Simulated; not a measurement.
# BN (Pnma): reference runs

Reference runs on BN: the cell as given and a disturbed copy.

Everything below comes from runs of the program. Logs are shortened: lines on timing, memory, paths and dates and some standing lists are left out, and cuts for length are marked.

## 1. The structure

It takes space group Pnma (No. 62, orthorhombic). The conventional cell has a = 4.880 Å, b = 2.591 Å, c = 4.292 Å, α = 90.00°, β = 90.00°, γ = 90.00°. N (site symmetry m) is surrounded by 4 B at 1.51 to 1.65 Å. B (site symmetry m) has 4 N at 1.51 to 1.65 Å as nearest neighbours.

Measurements of this composition are mostly on another form, of space group No. 194.

## 2. Single point, PBE

Contents of input.yaml:

```yaml
crystal:
  lattice:
    - [4.880089, 0.0, 0.0]
    - [0.0, 2.591464, 0.0]
    - [0.0, 0.0, 4.292049]
  atoms:
    - { symbol: "N", position: [0.32113, 0.75, 0.106486] }
    - { symbol: "N", position: [0.67887, 0.25, 0.893514] }
    - { symbol: "N", position: [0.17887, 0.25, 0.606486] }
    - { symbol: "N", position: [0.82113, 0.75, 0.393514] }
    - { symbol: B, position: [0.340413, 0.25, 0.907096] }
    - { symbol: B, position: [0.159587, 0.75, 0.407096] }
    - { symbol: B, position: [0.840413, 0.25, 0.592904] }
    - { symbol: B, position: [0.659587, 0.75, 0.092904] }
hamiltonian:
  xc: pbe
  pseudopotentials: { kind: paw }
kpoints:
  mp_grid: { grid: [6, 10, 6] }
scf:
  occupations: { method: fermi_dirac, width: 0.05 }
output:
  forces: true
  stress: true
  eigenvalues: true
```

Potentials or basis: built-in PAW.

Command:

```bash
dft run input.yaml --threads 4 --pin off --max-ram 10240MiB --backend cpu --events-out ev --progress --plain --runs-dir out
```

The program printed:

```text
Warning: RAYON_NUM_THREADS=4 ignored (pool sized by the plan → 4); use --threads N
Engine: dft, aarch64-unknown-linux-gnu
Pseudopotentials: kind: paw
Pseudopotential: N, paw, valence charge 5, recommended cutoff 420 eV (normal), N.paw
Pseudopotential: B, paw, valence charge 3, recommended cutoff 420 eV (normal), B.paw
Functional definition: PBE
  parameter kappa = 0.804
  parameter beta = 0.06672455060314922
  exchange = pbe_x(kappa = kappa, mu = beta*pi^2/3)
  correlation = pbe_c(beta = beta)
Crystal: 8 atoms, lattice volume = 54.280 Å³
Basis set: ecut = 420 eV, 1059 PW (Γ), exchange–correlation on 72×36×60 points (8 copies of the dense FFT grid, shifted against one another)
Bands: 24, of which v1, the nominal top of the filled ones, is band 16 counted from 1 (15 counted from 0)
Symmetry: 8 space group operations
Space group: Pnma (ITA 62), of the structure as read, at distance tolerance 3.8e-5 Å
k-points: 96 of 360
Non-local potential: N, projectors of the file, l = 0: 2, l = 1: 2, l = 2: 1
Non-local potential: B, projectors of the file, l = 0: 2, l = 1: 2, l = 2: 1
PAW form: soft (Blöchl's): semilocal exchange-correlation on the pseudo side does not see the compensation charge
PAW one-centre angular grid: N, 110 points (default); XC on 64 Gauss nodes
PAW one-centre angular grid: B, 110 points (default); XC on 64 Gauss nodes
Initial density: superposition of atomic densities (neutral atoms: chi_scale 0, normalization atom), corrected by the library's trained network
Initial wavefunctions: pseudopotential atomic-orbital guess
Functional: x = pbe(κ = 0.804, μ = 0.2195149727645171), c = pbe(β = 0.06672455060314922)
SCF iter   1: F=—  HF=-2167.548070 eV  |F-HF|=—  |Δ(HF+E_count)|=         —  Δρ=5.63e-3  dr2=8.78e-3  ethr=1.77e-3  ⟨swp⟩=6.1  Hψ=11061  notcnv=0  defer=18
preconditioner: auto → none  [insulator: Δε(μ)=5.685 eV  Ē_g=16.805 eV  σ=0.050 eV  W_gap=1.00  n_scr=10 (ndim 8)  ℏωp=28.5 eV  f_vac=0.000  D(μ)=0.00/eV (n_scr^D=0)  ε∞_Penn≈3.9]
SCF iter   2: F=—  HF=-2167.548099 eV  |F-HF|=—  |Δ(HF+E_count)|=   2.82e-5  Δρ=2.50e-3  dr2=1.32e-3  ethr=2.74e-5  ⟨swp⟩=2.2  Hψ=4078  notcnv=0  defer=98
SCF iter   3: F=—  HF=-2167.548380 eV  |F-HF|=—  |Δ(HF+E_count)|=   2.82e-4  Δρ=3.16e-4  dr2=1.79e-5  ethr=4.13e-6  ⟨swp⟩=2.1  Hψ=3563  notcnv=0  defer=38
automatic band count: iteration 3 solves 23 bands in place of 24: the levels show a gap, and the empty bands left out lie too high to hold charge; the band table lists the bands solved (type scf.n_extra_bands for more)
SCF iter   4: F=—  HF=-2167.548352 eV  |F-HF|=—  |Δ(HF+E_count)|=   2.84e-5  Δρ=4.26e-5  dr2=2.58e-7  ethr=5.60e-8  ⟨swp⟩=2.7  Hψ=3648  notcnv=0  defer=38
iter 5 did not close the SCF: its close was put off for the readings that it lacked (scf_convergence_deferred on its scf_iter line)
SCF iter   5: F=-2167.548353 eV  HF=-2167.548353 eV  |F-HF|=1.97e-8  |Δ(HF+E_count)|=   7.44e-7  Δρ=6.76e-6  dr2=8.34e-9  ethr=8.06e-10  ⟨swp⟩=2.0  Hψ=3539  notcnv=0  defer=38
SCF iter   6: F=-2167.548353 eV  HF=-2167.548353 eV  |F-HF|=1.74e-10  |Δ(HF+E_count)|=   2.19e-8  Δρ=6.28e-7  dr2=1.11e-10  ethr=2.60e-11  ⟨swp⟩=5.3  Hψ=8306  notcnv=0
SCF 1 converged in 6 iterations: F = -2167.548353 eV  dr2 = 1.11e-10
SCF converged after 6 iterations
Free energy (F): -2167.548353 eV
Harris-Foulkes:  -2167.548353 eV  (|F-HF|=1.74e-10)
Internal energy: -2167.548353 eV  (E = F + TS)
E sigma→0 (E₀):  -2167.548353 eV
Fermi energy:    11.727486 eV
--- Per-component energies (eV) ---
  E_band       = 41.261485
  E_kinetic    = 738.006662
  E_local      = -945.653344  (includes V_loc(G=0)·N_el)
  E_nonlocal   = 226.480155
  E_hartree    = 287.212673
  E_xc         = -371.974653
  E_vxc        = -462.357891  (∫ρ·V_xc dr)
  E_paw        = -825.653767  (= ΣΔE_a)
  E_vpaw       = -89.639995  (= ΣTr[D̂ρ^β])
  E_aug_tail   = 0.000418  (compensation charges beyond the density's cutoff)
  E_ewald      = -1275.966497
  E_smearing   = -0.000000  (= −TS)
  E_closure    = -0.000000  (closes the sum)
  Σ components = -2167.548353   (vs F -2167.548353, Δ=0.00e0)
--- Forces (eV/Å), atoms counted from 1 ---
  atom   1  N      0.02015325     0.00000000     0.05413548
  atom   2  N     -0.02015325     0.00000000    -0.05413548
  atom   3  N     -0.02015325     0.00000000     0.05413548
  atom   4  N      0.02015325     0.00000000    -0.05413548
  atom   5  B     -0.00160635     0.00000000     0.01128241
  atom   6  B      0.00160635     0.00000000     0.01128241
  atom   7  B     -0.00160635     0.00000000    -0.01128241
  atom   8  B      0.00160635     0.00000000    -0.01128241
  max |Σ_I F_I| component: 2.08e-17 eV/Å
--- Stress (GPa, compression-positive) ---
       -0.327268       0.000000       0.000000
        0.000000      -0.129349       0.000000
        0.000000       0.000000      -0.028651
  P = ⅓ Tr σ = -0.1618 GPa (-1.618 kbar)
--- Band table (eV; the first three rows and the last of 96) ---
  k-point 0: bands = ["-10.7182", "-8.1398", "-7.1422", "-5.3788", "0.0922", "0.7232", "1.6367", "2.0607", "3.8504", "4.3556", "6.2856", "6.4790", "7.9437", "8.5688", "8.7118", "8.9018", "15.4965", "16.1304", "16.9602", "17.1658", "17.8799", "17.9065", "17.9173"]
  k-point 1: bands = ["-10.5910", "-8.3911", "-7.0281", "-5.4629", "-0.5901", "1.0787", "1.8382", "2.5053", "3.9766", "4.9932", "6.0644", "6.6090", "7.5074", "8.1693", "8.5989", "8.6968", "15.2961", "15.9525", "17.0168", "17.5294", "17.8628", "18.1149", "18.1283"]
  k-point 2: bands = ["-10.2224", "-8.9855", "-6.7043", "-5.7641", "-0.8985", "0.1442", "3.3519", "3.7487", "4.3393", "5.5227", "6.0052", "6.4776", "6.9812", "7.1249", "8.1738", "8.1933", "15.0481", "15.5427", "17.1906", "17.5904", "18.4888", "18.6185", "18.9173"]
  k-point 95: bands = ["-6.5175", "-6.5175", "-6.5175", "-6.5175", "-0.3287", "-0.3287", "-0.3287", "-0.3287", "4.5730", "4.5730", "4.5730", "4.5730", "6.2160", "6.2160", "6.2160", "6.2160", "17.1815", "17.1815", "17.1815", "17.1815", "18.1062", "18.1062", "18.1062"]
```

Run time: 1.4 s. Hardware: 4 threads of Arm Neoverse V2, shared host; peak memory 0.43 GiB.

Results:

* Free energy: -2167.5484 eV
* Pressure: -0.2 GPa
* Largest force: 0.058 eV/Å
* Band gap on the k mesh: 5.67 eV, indirect (least direct gap 6.27 eV)

Forces in eV/Å, atoms in the order of the input:
```
N    0.020  0.000  0.054
N   -0.020  0.000 -0.054
N   -0.020  0.000  0.054
N    0.020  0.000 -0.054
B   -0.002  0.000  0.011
B    0.002  0.000  0.011
B   -0.002  0.000 -0.011
B    0.002  0.000 -0.011
```

Levels at points of the mesh, in eV from the valence-band top:
```tsv
k point	band 13	band 14	band 15	band 16	band 17	band 18	band 19	band 20
(0.00, 0.00, 0.00)	-0.96	-0.33	-0.19	0.00	6.59	7.23	8.06	8.26
(0.00, 0.00, -0.50)	-1.48	-1.48	-1.36	-1.36	6.24	6.24	8.51	8.51
(0.00, -0.50, 0.00)	-4.22	-4.22	-2.12	-2.12	6.30	6.30	8.44	8.44
(0.00, -0.50, -0.50)	-2.43	-2.43	-0.76	-0.76	8.14	8.14	8.31	8.31
(-0.50, 0.00, 0.00)	-1.19	-1.19	-0.73	-0.73	6.03	6.03	8.35	8.35
(-0.50, 0.00, -0.50)	-1.49	-1.49	-1.24	-1.24	5.78	5.78	8.68	8.68
(-0.50, -0.50, 0.00)	-2.77	-2.77	-2.77	-2.77	7.39	7.39	7.39	7.39
(-0.50, -0.50, -0.50)	-2.69	-2.69	-2.69	-2.69	8.28	8.28	8.28	8.28
```

Caveat: the pressure holds a Pulay correction of +0.9 GPa for the finite cutoff. A k mesh can miss the band edges.

## 3. Single point, PBE (atoms moved at random, drawn with an rms of 0.05 Å)

Contents of input.yaml:

```yaml
crystal:
  lattice:
    - [4.880089, 0.0, 0.0]
    - [0.0, 2.591464, 0.0]
    - [0.0, 0.0, 4.292049]
  atoms:
    - { symbol: "N", position: [0.326754, 0.765029, 0.10403] }
    - { symbol: "N", position: [0.680134, 0.23817, 0.895745] }
    - { symbol: "N", position: [0.184328, 0.262439, 0.605079] }
    - { symbol: "N", position: [0.830482, 0.751076, 0.393335] }
    - { symbol: B, position: [0.332495, 0.261615, 0.912961] }
    - { symbol: B, position: [0.157324, 0.73057, 0.415959] }
    - { symbol: B, position: [0.850649, 0.279864, 0.588984] }
    - { symbol: B, position: [0.662923, 0.760253, 0.099981] }
hamiltonian:
  xc: pbe
  pseudopotentials: { kind: paw }
kpoints:
  mp_grid: { grid: [6, 10, 6] }
scf:
  occupations: { method: fermi_dirac, width: 0.05 }
output:
  forces: true
  stress: true
  eigenvalues: true
```

Potentials or basis: built-in PAW.

Command:

```bash
dft run input.yaml --threads 4 --pin off --max-ram 10240MiB --backend cpu --events-out ev --progress --plain --runs-dir out
```

The program printed:

```text
Warning: RAYON_NUM_THREADS=4 ignored (pool sized by the plan → 4); use --threads N
[... 9 set-up lines as earlier in the session ...]
Crystal: 8 atoms, lattice volume = 54.280 Å³
Basis set: ecut = 420 eV, 1059 PW (Γ), exchange–correlation on 72×36×60 points (8 copies of the dense FFT grid, shifted against one another)
Bands: 24, of which v1, the nominal top of the filled ones, is band 16 counted from 1 (15 counted from 0)
Symmetry: 1 space group operations
Space group: P1 (ITA 1), of the structure as read, at distance tolerance 3.8e-5 Å
k-points: 184 of 360 (time reversal used)
[... 7 set-up lines as earlier in the session ...]
[... 20 lines left out ...]
  E_kinetic    = 739.280817
  E_local      = -955.069541  (includes V_loc(G=0)·N_el)
  E_nonlocal   = 226.891910
  E_hartree    = 290.920703
  E_xc         = -372.216431
  E_vxc        = -462.664454  (∫ρ·V_xc dr)
  E_paw        = -825.810527  (= ΣΔE_a)
  E_vpaw       = -89.816502  (= ΣTr[D̂ρ^β])
  E_aug_tail   = 0.000418  (compensation charges beyond the density's cutoff)
  E_ewald      = -1271.149073
  E_smearing   = -0.000000  (= −TS)
  E_closure    = 0.000000  (closes the sum)
  Σ components = -2167.151724   (vs F -2167.151724, Δ=0.00e0)
--- Forces (eV/Å), atoms counted from 1 ---
  atom   1  N     -1.13668895    -0.73372872     1.64035747
  atom   2  N      0.63534411     1.68422361    -0.54739356
  atom   3  N     -0.17949356    -1.58454656     1.07405397
  atom   4  N     -0.51316972     1.27629085    -0.16881546
  atom   5  B      1.37296105     0.11733308    -0.51426661
  atom   6  B      1.13724208     2.47444155    -1.83737383
  atom   7  B     -1.11274703    -2.22172692     1.57841823
  atom   8  B     -0.20344116    -1.01229019    -1.22498995
  max |Σ_I F_I| component: 9.74e-6 eV/Å
--- Stress (GPa, compression-positive) ---
        2.219123       0.593380       2.281248
        0.593399       4.870433      -6.585665
        2.281211      -6.585640       0.597564
  P = ⅓ Tr σ = 2.5624 GPa (25.624 kbar)
--- Band table (eV; the first three rows and the last of 184) ---
  k-point 0: bands = ["-10.8540", "-8.2884", "-7.1580", "-5.2830", "0.1605", "0.6795", "1.6442", "2.1059", "3.6949", "4.3259", "5.9723", "6.4795", "7.7893", "8.5036", "8.8892", "9.0288", "15.1872", "16.0139", "16.9306", "17.1363", "17.6629", "17.8390", "18.3678"]
  k-point 1: bands = ["-10.7357", "-8.5175", "-7.0478", "-5.3703", "-0.5635", "1.0156", "1.8966", "2.5347", "3.8169", "4.9585", "5.7979", "6.5792", "7.4399", "8.1367", "8.7287", "8.8047", "15.0322", "15.8213", "16.9799", "17.4500", "17.8235", "17.8566", "18.5709"]
  k-point 2: bands = ["-10.4075", "-9.0492", "-6.7545", "-5.6483", "-0.9134", "0.1371", "3.3426", "3.6607", "4.2417", "5.2958", "5.9583", "6.5331", "7.0005", "7.1321", "8.2216", "8.3087", "14.8151", "15.4203", "17.1442", "17.5959", "18.1675", "18.4002", "19.2496"]
  k-point 183: bands = ["-7.2065", "-6.7729", "-6.5235", "-5.9411", "-0.6358", "-0.5456", "-0.2409", "0.0895", "4.1430", "4.2455", "5.0164", "5.0424", "5.7250", "5.9673", "6.3012", "6.6679", "16.5951", "17.0607", "17.2471", "17.5759", "17.9520", "18.1904", "18.3074"]
```

It took 4.8 s on 4 threads of Arm Neoverse V2, shared host; peak memory 0.57 GiB.

What came out:

| Property | Result |
| --- | --- |
| Free energy | -2167.1517 eV |
| Pressure | 2.6 GPa |
| Largest force | 3.285 eV/Å |
| Band gap on the k mesh | 5.33 eV, indirect (least direct gap 5.78 eV) |

Forces in eV/Å, atoms in the order of the input:
```
N   -1.137 -0.734  1.640
N    0.635  1.684 -0.547
N   -0.179 -1.585  1.074
N   -0.513  1.276 -0.169
B    1.373  0.117 -0.514
B    1.137  2.474 -1.837
B   -1.113 -2.222  1.578
B   -0.203 -1.012 -1.225
```

Levels at points of the mesh, in eV from the valence-band top:
| k point | band 12 | band 13 | band 14 | band 15 | band 16 | band 17 | band 18 | band 19 | band 20 | band 21 |
| --- | --- | --- | --- | --- | --- | --- | --- | --- | --- | --- |
| (0.00, 0.00, 0.00) | -2.55 | -1.24 | -0.53 | -0.14 | 0.00 | 6.16 | 6.99 | 7.90 | 8.11 | 8.63 |
| (0.00, 0.00, -0.50) | -3.35 | -1.79 | -1.64 | -1.38 | -1.26 | 5.78 | 6.12 | 8.25 | 8.48 | 9.44 |
| (0.00, -0.50, 0.00) | -4.63 | -4.46 | -4.16 | -2.51 | -2.06 | 5.91 | 6.23 | 8.15 | 8.74 | 10.80 |
| (0.00, -0.50, -0.50) | -5.40 | -2.82 | -2.27 | -1.24 | -0.66 | 7.82 | 7.95 | 8.23 | 8.60 | 9.56 |
| (-0.50, 0.00, 0.00) | -2.55 | -1.55 | -1.31 | -1.00 | -0.54 | 5.62 | 5.93 | 7.90 | 8.08 | 8.73 |
| (-0.50, 0.00, -0.50) | -3.14 | -1.93 | -1.61 | -1.18 | -0.88 | 5.33 | 5.63 | 8.00 | 8.60 | 8.65 |
| (-0.50, -0.50, 0.00) | -5.31 | -3.33 | -2.96 | -2.82 | -2.36 | 6.86 | 7.14 | 7.37 | 7.57 | 10.58 |
| (-0.50, -0.50, -0.50) | -3.99 | -3.30 | -3.06 | -2.73 | -2.36 | 7.57 | 8.03 | 8.22 | 8.55 | 8.92 |

Caveat: the pressure holds a Pulay correction of +0.9 GPa for the finite cutoff.
